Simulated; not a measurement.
**BeTe: what symmetry allows forces and stress to be**

```yaml
crystal:
  lattice:
    - [0.02609, 2.80817, 2.79670]
    - [2.82280, 0.00000, 2.82280]
    - [2.90750, 2.91897, -0.08471]
  atoms:
    - { symbol: Be, position: [0.01448, 0.00080, 0.98393] }
    - { symbol: Te, position: [0.73552, 0.74920, 0.76607] }
```

The calculation used an electronic-structure code, DFT PBE, scalar-relativistic, plane waves, PAW.

Cutoff 420 eV; k points 8×8×8 on the computed 2-atom cell (Γ-centred); Gaussian smearing, width 0.02 eV; no spin polarisation.

This distorted cell has space group Cm, with 2 operations.

Without a calculation: in which directions can each atom feel a force?

A force must be left unchanged by every operation that keeps its atom in place, so it lies in the space that those operations leave fixed. Atoms that the group maps onto each other feel forces of one size.
| atom | site symmetry | operations at the site | equivalent to atom | allowed force (Cartesian) |
| --- | --- | --- | --- | --- |
| Be1 | m | 2 | 1 | in the plane normal to (0.71, 0.00, 0.71) |
| Te2 | m | 2 | 2 | in the plane normal to (0.71, 0.00, 0.71) |

That leaves 4 independent force components of 6, tied by 2 conditions that the forces sum to zero, so 2 remain. A relaxation in this cell that keeps the symmetry moves the atoms in these directions alone.

And the stress tensor?

It must be invariant under the point group, which leaves 4 independent components: xx = zz. Further linear relations between components hold in this frame.

Do the computed values obey this?

Yes. Forces (eV/Å):
```
Be1  0.606 -0.162 -0.606
Te2 -0.606  0.162  0.606
```

Stress (GPa, compression positive, xx yy zz yz xz xy): -0.19 -0.29 -0.19 2.93 0.09 -2.93. The program imposes the same operations on density, forces and stress, so this confirms the analysis and is no independent test of the calculation.

The PBE single point behind this (2 atoms in its input) took 22 s on one thread (processor not recorded). Launch command: `dft run input.yaml --threads 1 --pin off --max-ram 1331MiB --backend cpu --events-out ev --progress --plain --runs-dir out`. The program was a development build.
